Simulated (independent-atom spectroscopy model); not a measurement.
## Microprobe k-ratios of Ba₃MgNb₂O₉

Material: Ba₃MgNb₂O₉, density 6.214 g/cm³ (from a cell in the Crystallography Open Database). Simulated microprobe data: single-scattering Monte Carlo (8000 tracks, Dirac elastic cross sections, Joy-Luo stopping), k-ratios against notional pure-element standards, absorption on the way out, no fluorescence or Coster-Kronig feeding. H to Be give no line. Absorption of lines under 1 keV comes from tables that are poor there, so their k-ratios are uncertain by tens of per cent; lines near an edge of the matrix are ill-defined too.

Beam 20 keV at normal incidence, take-off angle 40°.

| line | mass share (%) | k-ratio | k / mass fraction | escaping fraction | mean depth (nm) |
| --- | --- | --- | --- | --- | --- |
| Ba Lα | 53.8 | 0.469 | 0.87 | 0.87 | 410 |
| Mg Kα | 3.2 | 0.0115 | 0.36 | 0.24 | 480 |
| Nb Lα | 24.3 | 0.186 | 0.77 | 0.59 | 450 |
| O Kα | 18.8 | 0.0720 | 0.38 | 0.16 | 500 |

Run: 3.6 s of CPU time on 1 thread of Intel(R) Xeon(R) Processor @ 2.60GHz (shared host), peak memory 0.87 GiB. The time includes the standards where they had not yet been cached.
